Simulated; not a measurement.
# Si7Ge: tests of the settings, part 2 of 2

Aim, for Si7Ge: make a base run at the listed cell, then relax the cell with several choices of functional.

DFT PBE, scalar-relativistic, plane waves, PAW for the base; runs at other levels say so in their headings and inputs. Earlier steps stand in the parts before. Steps at another level of theory say so in their titles or inputs.

## (5) Relaxing with functional PBEsol

Input file input.yaml:

```yaml
crystal:
  lattice:
    - [5.46539507, 0.0, 0.0]
    - [0.0, 5.46539507, 0.0]
    - [0.0, 0.0, 5.46539507]
  atoms:
    - { symbol: Si, position: [0.25261521, 0.25261521, 0.25261521] }
    - { symbol: Si, position: [0.0, 0.5, 0.5] }
    - { symbol: Si, position: [0.5, 0.5, 0.0] }
    - { symbol: Si, position: [0.5, 0.0, 0.5] }
    - { symbol: Si, position: [0.74738479, 0.25261521, 0.74738479] }
    - { symbol: Si, position: [0.74738479, 0.74738479, 0.25261521] }
    - { symbol: Si, position: [0.25261521, 0.74738479, 0.74738479] }
    - { symbol: Ge, position: [0.0, 0.0, 0.0] }
basis:
  ecutwfc: 420
kpoints:
  mp_grid: { grid: [8, 8, 8] }
hamiltonian:
  xc: pbesol
scf:
  occupations: { method: gaussian, width: 0.02 }
output:
  forces: true
  stress: true
  eigenvalues: true
relax:
  adjacent_minimum: "off"
  f_tol: 0.01
  max_steps: 60
  cell: { stress_tol: 0.05 }
```

On the command line:

```
$ dft run input.yaml --threads 2 --pin off --max-ram 5120MiB --backend cpu --events-out ev --progress --plain --runs-dir out
```

What it wrote, shortened:

```text
Warning: RAYON_NUM_THREADS=2 ignored (pool sized by the plan → 2); use --threads N
[...]
Pseudopotentials: kind: paw
Pseudopotential: Si, paw, valence charge 4, recommended cutoff 420 eV (normal), Si.paw
Pseudopotential: Ge, paw, valence charge 14, recommended cutoff 420 eV (normal), Ge.paw
Functional definition: PBEsol
[...]
Crystal: 8 atoms, lattice volume = 163.254 Å³
Basis set: ecut = 420 eV, 3191 PW (Γ), exchange–correlation on 80×80×80 points (8 copies of the dense FFT grid, shifted against one another)
Bands: 29, of which v1, the nominal top of the filled ones, is band 21 counted from 1 (20 counted from 0)
Symmetry: 24 space group operations
Space group: P-43m (ITA 215), of the structure as read, at distance tolerance 5.5e-5 Å
k-points: 35 of 512 (time reversal used)
[...]
  cell:  # Å, volume = 162.6977 Å³
    - [5.459176829572564, 6.419766481290786e-35, 5.1358131850326295e-34]
    - [6.419766481290786e-35, 5.459176829572564, -7.703719777548943e-34]
    - [5.1358131850326295e-34, -7.703719777548943e-34, 5.459176829572564]
  atoms:
    - { symbol: Si, position: [0.25259768214782125, 0.25259768214782125, 0.25259768214782125] }
    - { symbol: Si, position: [1.239848810789412e-21, 0.49999999999999994, 0.49999999999999994] }
    - { symbol: Si, position: [0.49999999999999994, 0.49999999999999994, -6.199244053948057e-22] }
    - { symbol: Si, position: [0.49999999999999994, 6.199244053947669e-22, 0.49999999999999994] }
    - { symbol: Si, position: [0.7474023178521788, 0.25259768214782125, 0.7474023178521788] }
    - { symbol: Si, position: [0.7474023178521788, 0.7474023178521788, 0.25259768214782125] }
    - { symbol: Si, position: [0.25259768214782125, 0.7474023178521788, 0.7474023178521788] }
    - { symbol: Ge, position: [1.2398488107892032e-21, 6.1992440539474945e-22, -6.199244053947572e-22] }
```

Run time: 70 s. Hardware: 2 threads of AMD EPYC (Zen 3), shared host; peak memory 0.5 GiB.

The steps of the relaxation:

```csv
step,energy from step 1 (eV/cell),largest force component (eV/Å),pressure (GPa),volume (Å³)
1,0.0000,0.0017,-0.31,163.25
2,-0.0006,0.0011,-0.06,162.80
3,-0.0006,0.0004,0.00,162.70
4,-0.0005,0.0004,0.00,162.70
```

Step 1 is the start. Step 4 repeats the geometry before it on a plane-wave basis chosen anew for that cell, so its energy need not be comparable with the rows above.

|  | before | after | change |
| --- | --- | --- | --- |
| a (Å) | 5.465 | 5.459 | -0.1 % |
| b (Å) | 5.465 | 5.459 | -0.1 % |
| c (Å) | 5.465 | 5.459 | -0.1 % |
| volume (Å³/atom) | 20.41 | 20.34 | -0.3 % |
| shortest distance (Å) | 2.358 | 2.356 | -0.1 % |
| space group (0.01 Å) | P-43m | P-43m | same |

The run keeps the 24 symmetry operations of the start, so it could not have lowered the symmetry.

Read-out: -1075.4883 eV/atom at zero smearing, volume 20.34 Å³/atom and a gap of 0.28 eV on the mesh.

## (6) Relaxing with functional PBE

input.yaml, as its differences from that of step 5:

```diff
@@ -19,3 +19,3 @@
 hamiltonian:
-  xc: pbesol
+  xc: pbe
 scf:
```

On the command line:

```
$ dft run input.yaml --threads 2 --pin off --max-ram 5120MiB --backend cpu --events-out ev --progress --plain --runs-dir out
```

What it wrote:

```text
Warning: RAYON_NUM_THREADS=2 ignored (pool sized by the plan → 2); use --threads N
Engine: dft, x86_64-unknown-linux-gnu
Pseudopotentials: kind: paw
Pseudopotential: Si, paw, valence charge 4, recommended cutoff 420 eV (normal), Si.paw
Pseudopotential: Ge, paw, valence charge 14, recommended cutoff 420 eV (normal), Ge.paw
Functional definition: PBE
  parameter kappa = 0.804
  parameter beta = 0.06672455060314922
  exchange = pbe_x(kappa = kappa, mu = beta*pi^2/3)
  correlation = pbe_c(beta = beta)
Crystal: 8 atoms, lattice volume = 163.254 Å³
Basis set: ecut = 420 eV, 3191 PW (Γ), exchange–correlation on 80×80×80 points (8 copies of the dense FFT grid, shifted against one another)
Bands: 29, of which v1, the nominal top of the filled ones, is band 21 counted from 1 (20 counted from 0)
Symmetry: 24 space group operations
Space group: P-43m (ITA 215), of the structure as read, at distance tolerance 5.5e-5 Å
k-points: 35 of 512 (time reversal used)
Non-local potential: Si, projectors of the file, l = 0: 2, l = 1: 2, l = 2: 2
Non-local potential: Ge, projectors of the file, l = 0: 2, l = 1: 2, l = 2: 3, l = 3: 1
PAW form: soft (Blöchl's): semilocal exchange-correlation on the pseudo side does not see the compensation charge
PAW one-centre angular grid: Si, 110 points (default); XC on 64 Gauss nodes
PAW one-centre angular grid: Ge, 590 points (default); XC on 64 Gauss nodes
Initial density: superposition of atomic densities (neutral atoms: chi_scale 0, normalization atom), corrected by the library's trained network
Initial wavefunctions: pseudopotential atomic-orbital guess
Functional: x = pbe(κ = 0.804, μ = 0.2195149727645171), c = pbe(β = 0.06672455060314922)
SCF iter   1: F=—  HF=-8745.575868 eV  |F-HF|=—  |Δ(HF+E_count)|=         —  Δρ=1.15e-3  dr2=1.55e-3  ethr=1.77e-3  ⟨swp⟩=7.7  Hψ=5295  notcnv=0
preconditioner: auto → Resta (q_TF=auto, 2.176 Å⁻¹)  ε∞=5.3  [insulator: Δε(μ)=0.397 eV  Ē_g=7.936 eV  σ=0.020 eV  W_gap=1.00  n_scr=26 (ndim 8)  ℏωp=16.4 eV  f_vac=0.000  D(μ)=0.00/eV (n_scr^D=0)  ε∞_Penn≈5.3]
SCF iter   2: F=—  HF=-8745.576135 eV  |F-HF|=—  |Δ(HF+E_count)|=   2.67e-4  Δρ=7.15e-4  dr2=5.77e-4  ethr=3.70e-6  ⟨swp⟩=2.1  Hψ=2112  notcnv=0  defer=54
SCF iter   3: F=—  HF=-8745.576263 eV  |F-HF|=—  |Δ(HF+E_count)|=   1.28e-4  Δρ=2.92e-4  dr2=1.26e-4  ethr=1.37e-6  ⟨swp⟩=2.7  Hψ=1577  notcnv=0  defer=54
SCF iter   4: F=—  HF=-8745.576294 eV  |F-HF|=—  |Δ(HF+E_count)|=   3.12e-5  Δρ=9.97e-5  dr2=1.31e-5  ethr=2.99e-7  ⟨swp⟩=2.0  Hψ=1648  notcnv=0  defer=54
SCF iter   5: F=—  HF=-8745.576333 eV  |F-HF|=—  |Δ(HF+E_count)|=   3.84e-5  Δρ=2.72e-5  dr2=1.21e-6  ethr=3.13e-8  ⟨swp⟩=2.0  Hψ=1634  notcnv=0  defer=54
SCF iter   6: F=-8745.576334 eV  HF=-8745.576334 eV  |F-HF|=5.02e-8  |Δ(HF+E_count)|=   1.06e-6  Δρ=7.40e-6  dr2=4.93e-8  ethr=2.38e-10  ⟨swp⟩=7.4  Hψ=4910  notcnv=0
SCF 1 converged in 6 iterations: F = -8745.576334 eV  dr2 = 4.93e-8
relax step   1: F+E_penalty+E_count = -8745.57633381 eV  Δ(F+E_penalty+E_count) = +0.000e0 eV  max|allowed force component| = 2.780e-2 eV/Å  Δτ_max = 0.0000 Å  P = +1.726 GPa  Ω = 163.254 Å³  (6 SCF iters, dr2 threshold 1.00e-7 eV, accepted)
Crystal: 8 atoms, lattice volume = 165.814 Å³
Basis set: ecut = 420 eV, 3239 PW (Γ), exchange–correlation on 80×80×80 points (8 copies of the dense FFT grid, shifted against one another)
Initial density: handed on by an earlier stage of this run
Initial wavefunctions: those handed on with the density
iter 1 solved again at ethr=4.11e-6 eV; its pass at ethr=3.10e-3 eV (dr2=1.73e-3 eV) is discarded
SCF iter   1: F=—  HF=-8745.592874 eV  |F-HF|=—  |Δ(HF+E_count)|=         —  Δρ=8.75e-4  dr2=1.79e-3  ethr=4.11e-6  ⟨swp⟩=2.1  Hψ=5726  notcnv=0
preconditioner: auto → Resta (q_TF=auto, 2.170 Å⁻¹)  ε∞=5.3  [insulator: Δε(μ)=0.400 eV  Ē_g=7.874 eV  σ=0.020 eV  W_gap=1.00  n_scr=26 (ndim 8)  ℏωp=16.3 eV  f_vac=0.000  D(μ)=0.00/eV (n_scr^D=0)  ε∞_Penn≈5.3]
SCF iter   2: F=—  HF=-8745.592535 eV  |F-HF|=—  |Δ(HF+E_count)|=   3.39e-4  Δρ=5.19e-4  dr2=6.59e-4  ethr=4.11e-6  ⟨swp⟩=1.0  Hψ=1015  notcnv=0
SCF iter   3: F=—  HF=-8745.592488 eV  |F-HF|=—  |Δ(HF+E_count)|=   4.65e-5  Δρ=7.72e-5  dr2=1.33e-5  ethr=1.57e-6  ⟨swp⟩=2.5  Hψ=1606  notcnv=0
SCF iter   4: F=—  HF=-8745.592504 eV  |F-HF|=—  |Δ(HF+E_count)|=   1.59e-5  Δρ=4.17e-5  dr2=2.54e-6  ethr=3.16e-8  ⟨swp⟩=2.0  Hψ=1747  notcnv=0
SCF iter   5: F=-8745.592505 eV  HF=-8745.592504 eV  |F-HF|=4.20e-7  |Δ(HF+E_count)|=   2.07e-7  Δρ=1.39e-5  dr2=2.59e-7  ethr=1.90e-9  ⟨swp⟩=6.0  Hψ=4620  notcnv=0
SCF 2 converged in 5 iterations: F = -8745.592505 eV  dr2 = 2.59e-7
relax step   2: F+E_penalty+E_count = -8745.59250482 eV  Δ(F+E_penalty+E_count) = -1.617e-2 eV  max|allowed force component| = 7.334e-3 eV/Å  Δτ_max = 0.0038 Å  P = +0.330 GPa  Ω = 165.814 Å³  energy of the carried Pulay correction = -3.643e-4 eV  (5 SCF iters, dr2 threshold 8.00e-7 eV, accepted)
Crystal: 8 atoms, lattice volume = 166.439 Å³
iter 1 solved again at ethr=2.62e-7 eV; its pass at ethr=3.10e-3 eV (dr2=1.10e-4 eV) is discarded
SCF iter   1: F=—  HF=-8745.593064 eV  |F-HF|=—  |Δ(HF+E_count)|=         —  Δρ=2.17e-4  dr2=1.17e-4  ethr=2.62e-7  ⟨swp⟩=3.2  Hψ=5654  notcnv=0
preconditioner: auto → Resta (q_TF=auto, 2.169 Å⁻¹)  ε∞=5.3  [insulator: Δε(μ)=0.418 eV  Ē_g=7.862 eV  σ=0.020 eV  W_gap=1.00  n_scr=26 (ndim 8)  ℏωp=16.3 eV  f_vac=0.000  D(μ)=0.00/eV (n_scr^D=0)  ε∞_Penn≈5.3]
SCF iter   2: F=—  HF=-8745.593089 eV  |F-HF|=—  |Δ(HF+E_count)|=   2.54e-5  Δρ=1.26e-4  dr2=4.06e-5  ethr=2.62e-7  ⟨swp⟩=1.0  Hψ=1015  notcnv=0
SCF iter   3: F=—  HF=-8745.593085 eV  |F-HF|=—  |Δ(HF+E_count)|=   4.16e-6  Δρ=2.39e-5  dr2=1.29e-6  ethr=9.67e-8  ⟨swp⟩=2.7  Hψ=1672  notcnv=0
SCF iter   4: F=—  HF=-8745.593086 eV  |F-HF|=—  |Δ(HF+E_count)|=   8.52e-7  Δρ=1.30e-5  dr2=2.80e-7  ethr=6.47e-10  ⟨swp⟩=5.6  Hψ=4477  notcnv=0
SCF iter   5: F=-8745.593086 eV  HF=-8745.593086 eV  |F-HF|=4.62e-8  |Δ(HF+E_count)|=   1.39e-7  Δρ=4.12e-6  dr2=2.18e-8  ethr=6.47e-10  ⟨swp⟩=4.2  Hψ=3333  notcnv=0
SCF 3 converged in 5 iterations: F = -8745.593086 eV  dr2 = 2.18e-8
relax step   3: F+E_penalty+E_count = -8745.59308586 eV  Δ(F+E_penalty+E_count) = -5.810e-4 eV  max|allowed force component| = 3.246e-3 eV/Å  Δτ_max = 0.0011 Å  P = +0.006 GPa  Ω = 166.439 Å³  energy of the carried Pulay correction = -4.524e-4 eV  (5 SCF iters, dr2 threshold 2.72e-7 eV, accepted)
Initial wavefunctions: pseudopotential atomic-orbital guess (no wavefunctions were taken with the density)
iter 1 solved again at ethr=1.39e-7 eV; its pass at ethr=3.10e-3 eV (dr2=5.82e-5 eV) is discarded
SCF iter   1: F=—  HF=-8745.591791 eV  |F-HF|=—  |Δ(HF+E_count)|=         —  Δρ=2.33e-4  dr2=1.95e-6  ethr=1.39e-7  ⟨swp⟩=3.2  Hψ=8001  notcnv=0
preconditioner: auto → Resta (q_TF=auto, 2.169 Å⁻¹)  ε∞=5.3  [insulator: Δε(μ)=0.420 eV  Ē_g=7.863 eV  σ=0.020 eV  W_gap=1.00  n_scr=26 (ndim 8)  ℏωp=16.3 eV  f_vac=0.000  D(μ)=0.00/eV (n_scr^D=0)  ε∞_Penn≈5.3]
SCF iter   2: F=—  HF=-8745.593141 eV  |F-HF|=—  |Δ(HF+E_count)|=   1.35e-3  Δρ=1.18e-4  dr2=4.97e-7  ethr=4.63e-9  ⟨swp⟩=2.0  Hψ=1493  notcnv=0
SCF iter   3: F=—  HF=-8745.593567 eV  |F-HF|=—  |Δ(HF+E_count)|=   4.26e-4  Δρ=4.61e-6  dr2=6.11e-9  ethr=1.18e-9  ⟨swp⟩=2.1  Hψ=1449  notcnv=0
SCF iter   4: F=—  HF=-8745.593568 eV  |F-HF|=—  |Δ(HF+E_count)|=   5.73e-7  Δρ=8.83e-7  dr2=1.21e-9  ethr=1.45e-11  ⟨swp⟩=2.0  Hψ=1750  notcnv=0
SCF iter   5: F=—  HF=-8745.593568 eV  |F-HF|=—  |Δ(HF+E_count)|=  9.73e-10  Δρ=4.23e-7  dr2=4.60e-10  ethr=2.88e-12  ⟨swp⟩=2.0  Hψ=1583  notcnv=0
SCF iter   6: F=-8745.593568 eV  HF=-8745.593568 eV  |F-HF|=5.28e-11  |Δ(HF+E_count)|=  6.62e-10  Δρ=1.60e-7  dr2=7.80e-11  ethr=1.00e-12  ⟨swp⟩=2.9  Hψ=3997  notcnv=0
SCF 4 converged in 6 iterations: F = -8745.593568 eV  dr2 = 7.80e-11
relax step   4: F+E_penalty+E_count = -8745.59356793 eV  Δ(F+E_penalty+E_count) = -4.821e-4 eV  max|allowed force component| = 3.245e-3 eV/Å  Δτ_max = 0.0000 Å  P = +0.010 GPa  Ω = 166.439 Å³  stress off target by 1.03e-2 GPa  SCF on the basis re-selected at this cell (its energy is not comparable with the rows above)  (6 SCF iters)
basis re-selected at this cell: Δ(F+E_penalty+E_count) = -4.821e-4 eV, ΔP = +0.005 GPa vs the last step (what re-selecting the basis moved, of the pressure what is left beyond the Pulay correction that the steps carried, after the strain that the cell walked since its last selection, with what the two solves' SCF thresholds leave and, on support functions, any second-order correction that the steps lacked; it is no measure of the basis error at this ecutwfc). This SCF's stress stands 1.03e-2 GPa from its target on what of the cell is left free (relax.cell.stress_tol is 5.00e-2 GPa) and its largest allowed force component is 3.25e-3 eV/Å (relax.f_tol is 1.00e-2 eV/Å): within both
SCF converged after 6 iterations
Free energy (F): -8745.593568 eV
Harris-Foulkes:  -8745.593568 eV  (|F-HF|=5.28e-11)
Internal energy: -8745.593568 eV  (E = F + TS)
E sigma→0 (E₀):  -8745.593568 eV
Fermi energy:    6.517994 eV
--- Per-component energies (eV) ---
  E_band       = -138.183632
  E_kinetic    = 391.435314
  E_local      = -3232.490813  (includes V_loc(G=0)·N_el)
  E_nonlocal   = 599.915435
  E_hartree    = 1412.205301
  E_xc         = -460.786930
  E_vxc        = -390.393748  (∫ρ·V_xc dr)
  E_paw        = -5609.603498  (= ΣΔE_a)
  E_vpaw       = -331.060846  (= ΣTr[D̂ρ^β])
  E_aug_tail   = 0.000333  (compensation charges beyond the density's cutoff)
  E_ewald      = -1846.268710
  E_smearing   = -0.000000  (= −TS)
  E_closure    = -0.000000  (closes the sum)
  Σ components = -8745.593568   (vs F -8745.593568, Δ=0.00e0)
--- Forces (eV/Å), atoms counted from 1 ---
  atom   1  Si     0.00324545     0.00324545     0.00324545
  atom   2  Si    -0.00000000    -0.00000000    -0.00000000
  atom   3  Si    -0.00000000    -0.00000000    -0.00000000
  atom   4  Si     0.00000000     0.00000000    -0.00000000
  atom   5  Si    -0.00324545     0.00324545    -0.00324545
  atom   6  Si    -0.00324545    -0.00324545     0.00324545
  atom   7  Si     0.00324545    -0.00324545    -0.00324545
  atom   8  Ge    -0.00000000    -0.00000000    -0.00000000
  max |Σ_I F_I| component: 2.76e-17 eV/Å
--- Stress (GPa, compression-positive) ---
        0.010253       0.000000       0.000000
        0.000000       0.010253      -0.000000
        0.000000       0.000000       0.010253
  P = ⅓ Tr σ = 0.0103 GPa (0.103 kbar)
--- Band table (eV; the first three rows and the last of 35) ---
  k-point 0: bands = ["-17.7992", "-17.7992", "-17.7992", "-17.7761", "-17.7761", "-5.6102", "-2.0135", "-1.4957", "-1.4957", "-1.4641", "-1.4641", "-1.4641", "3.4590", "3.4590", "3.4590", "3.5200", "3.5200", "3.5200", "6.3079", "6.3079", "6.3079", "6.7271", "7.1154", "7.1154", "7.1154", "7.1915", "7.1915", "8.8696", "8.8696"]
  k-point 1: bands = ["-17.7992", "-17.7992", "-17.7992", "-17.7761", "-17.7761", "-5.5441", "-2.5179", "-1.7967", "-1.4769", "-1.4432", "-1.4432", "-0.5603", "3.2984", "3.3100", "3.3100", "3.3319", "3.5544", "3.5544", "5.8274", "6.0556", "6.0556", "6.8610", "7.2171", "7.4541", "7.4541", "7.4983", "7.5223", "8.7112", "9.2116"]
  k-point 2: bands = ["-17.7992", "-17.7992", "-17.7992", "-17.7761", "-17.7760", "-5.3467", "-3.2901", "-1.7704", "-1.4299", "-1.3906", "-1.3906", "0.4685", "2.9545", "2.9545", "2.9594", "2.9671", "3.7339", "3.7339", "4.8625", "5.5227", "5.5227", "6.9392", "7.8204", "8.2036", "8.3232", "8.3232", "8.3700", "8.3748", "9.9944"]
  k-point 34: bands = ["-17.7993", "-17.7993", "-17.7993", "-17.7759", "-17.7759", "-3.6680", "-3.2612", "-3.2612", "-3.2612", "-0.8403", "-0.5443", "-0.5443", "-0.5443", "4.9856", "4.9856", "5.0466", "5.0466", "5.0466", "5.2474", "5.2474", "5.2474", "7.2707", "7.7074", "7.7074", "7.7074", "9.5462", "9.5462", "9.5462", "9.7186"]
--- Relaxed structure (3 steps of the walk, 3 accepted, 1 SCFs on fresh bases) ---
  F+E_penalty+E_count = -8745.59356793 eV   max|allowed force component| = 3.245e-3 eV/Å   (the final SCF, on the basis selected at the relaxed cell)
  cell:  # Å, volume = 166.4391 Å³
    - [5.5007067416919275, 4.81482486096809e-34, -2.3111159332646834e-33]
    - [4.81482486096809e-34, 5.5007067416919275, -1.861732279574328e-33]
    - [-1.5407439555097885e-33, -9.629649721936178e-34, 5.5007067416919275]
  atoms:
    - { symbol: Si, position: [0.25289649781864737, 0.25289649781864737, 0.25289649781864737] }
    - { symbol: Si, position: [-2.479697621579172e-21, 0.5000000000000001, 0.5000000000000001] }
    - { symbol: Si, position: [0.5000000000000001, 0.5000000000000001, -2.479697621579037e-21] }
    - { symbol: Si, position: [0.5000000000000001, 2.231727859421129e-20, 0.5000000000000001] }
    - { symbol: Si, position: [0.747103502181353, 0.25289649781864737, 0.747103502181353] }
    - { symbol: Si, position: [0.747103502181353, 0.747103502181353, 0.25289649781864737] }
    - { symbol: Si, position: [0.25289649781864737, 0.747103502181353, 0.747103502181353] }
    - { symbol: Ge, position: [-2.479697621579019e-21, 2.231727859421117e-20, -2.479697621579019e-21] }
```

It took 77 s on 2 threads of AMD EPYC (Zen 3), shared host; peak memory 0.5 GiB.

Step by step:

```csv
step,energy from step 1 (eV/cell),largest force component (eV/Å),pressure (GPa),volume (Å³)
1,0.0000,0.0278,1.73,163.25
2,-0.0162,0.0073,0.33,165.81
3,-0.0168,0.0032,0.01,166.44
4,-0.0172,0.0032,0.01,166.44
```

Step 1 is the start. Step 4 repeats the geometry before it on a plane-wave basis chosen anew for that cell, so its energy need not be comparable with the rows above.

|  | before | after | change |
| --- | --- | --- | --- |
| a (Å) | 5.465 | 5.501 | +0.6 % |
| b (Å) | 5.465 | 5.501 | +0.6 % |
| c (Å) | 5.465 | 5.501 | +0.6 % |
| volume (Å³/atom) | 20.41 | 20.80 | +2.0 % |
| shortest distance (Å) | 2.358 | 2.373 | +0.6 % |
| space group (0.01 Å) | P-43m | P-43m | same |

The run keeps the 24 symmetry operations of the start, so it could not have lowered the symmetry.

Result: -1093.1992 eV/atom at zero smearing, volume 20.80 Å³/atom and a gap of 0.42 eV on the mesh.

## (7) Relaxation, functional: r2SCAN

input.yaml, as its differences from that of step 6:

```diff
@@ -15,3 +15,3 @@
 basis:
-  ecutwfc: 420
+  ecutwfc: 500
 kpoints:
@@ -19,3 +19,3 @@
 hamiltonian:
-  xc: pbe
+  xc: r2scan
 scf:
```

On the command line:

```
$ dft run input.yaml --threads 2 --pin off --max-ram 5120MiB --backend cpu --events-out ev --progress --plain --runs-dir out
```

What it wrote, shortened:

```text
Warning: RAYON_NUM_THREADS=2 ignored (pool sized by the plan → 2); use --threads N
[...]
Pseudopotentials: kind: paw
Pseudopotential: Si, paw, valence charge 4, recommended cutoff 500 eV (meta_gga), Si.paw
Pseudopotential: Ge, paw, valence charge 14, recommended cutoff 500 eV (meta_gga), Ge.paw
Functional definition: r2SCAN
[...]
Crystal: 8 atoms, lattice volume = 163.254 Å³
Basis set: ecut = 500 eV, 4139 PW (Γ), exchange–correlation on 160×160×160 points (64 copies of the dense FFT grid, shifted against one another)
Bands: 29, of which v1, the nominal top of the filled ones, is band 21 counted from 1 (20 counted from 0)
Symmetry: 24 space group operations
Space group: P-43m (ITA 215), of the structure as read, at distance tolerance 5.5e-5 Å
k-points: 35 of 512 (time reversal used)
[...]
  F+E_penalty+E_count = -8776.34100120 eV   max|allowed force component| = 1.421e-3 eV/Å   (the final SCF, on the basis selected at the relaxed cell)
  cell:  # Å, volume = 163.4850 Å³
    - [5.467968431134157, 4.333342374871281e-34, 3.851859888774472e-34]
    - [4.333342374871281e-34, 5.467968431134157, -1.2839532962581571e-33]
    - [3.851859888774472e-34, -1.2839532962581571e-33, 5.467968431134157]
  atoms:
    - { symbol: Si, position: [0.25243075822386307, 0.25243075822386307, 0.25243075822386307] }
    - { symbol: Si, position: [-4.959395243158264e-21, 0.5, 0.5] }
    - { symbol: Si, position: [0.5, 0.5, -4.959395243158055e-21] }
    - { symbol: Si, position: [0.5, 4.959395243158091e-21, 0.5] }
    - { symbol: Si, position: [0.7475692417761373, 0.25243075822386307, 0.7475692417761373] }
    - { symbol: Si, position: [0.7475692417761373, 0.7475692417761373, 0.25243075822386307] }
    - { symbol: Si, position: [0.25243075822386307, 0.7475692417761373, 0.7475692417761373] }
    - { symbol: Ge, position: [-4.9593952431582634e-21, 4.959395243158071e-21, -4.959395243158079e-21] }
```

It took 99 s on 2 threads of AMD EPYC (Zen 3), shared host; peak memory 0.71 GiB.

Step by step:

```csv
step,E - E(step 1) (eV/cell),largest force component (eV/Å),pressure (GPa),volume (Å³)
1,0.0000,0.0163,0.16,163.25
2,-0.0002,0.0014,0.03,163.48
3,-0.0002,0.0014,0.03,163.48
```

Step 1 is the start. Step 3 repeats the geometry before it on a plane-wave basis chosen anew for that cell, so its energy need not be comparable with the rows above.

|  | before | after | change |
| --- | --- | --- | --- |
| a (Å) | 5.465 | 5.468 | 0.0 % |
| b (Å) | 5.465 | 5.468 | 0.0 % |
| c (Å) | 5.465 | 5.468 | 0.0 % |
| volume (Å³/atom) | 20.41 | 20.44 | +0.1 % |
| shortest distance (Å) | 2.358 | 2.360 | +0.1 % |
| space group (0.01 Å) | P-43m | P-43m | same |

Forces and stress were held to the start's 24 operations: a distortion of lower symmetry was not tested.

Result: -1097.0426 eV/atom at zero smearing, volume 20.44 Å³/atom and a gap of 0.59 eV on the mesh.

## (8) The sweep of the functional of a full relaxation side by side

Each run relaxed cell and atoms to zero pressure from the same start. Lengths are those of the conventional cell, space group P-43m.

```tsv
functional	a (Å)	volume (Å³/atom)	volume against the start	gap on the mesh (eV)	CPU time
LDA	5.425	19.96	-2.2 %	0.26	2.3 min
PBEsol	5.459	20.34	-0.3 %	0.28	2.2 min
PBE	5.501	20.80	+2.0 %	0.42	2.4 min
r2SCAN	5.468	20.44	+0.1 %	0.59	3.2 min
```

Times: CPU seconds on a shared machine, a rough guide.

## (9) Outcome

What follows sums up all 2 parts.

| quantity | value |
| --- | --- |
| base run | pressure 1.7 GPa, largest force 0.05 eV/Å, gap on the mesh 0.40 eV |
| relaxed volume by functional (Å³/atom) | LDA: 19.96; PBEsol: 20.34; PBE: 20.80; r2SCAN: 20.44 |

What this shows: The relaxed volumes span 4.3 %, from LDA (smallest) to PBE (largest).
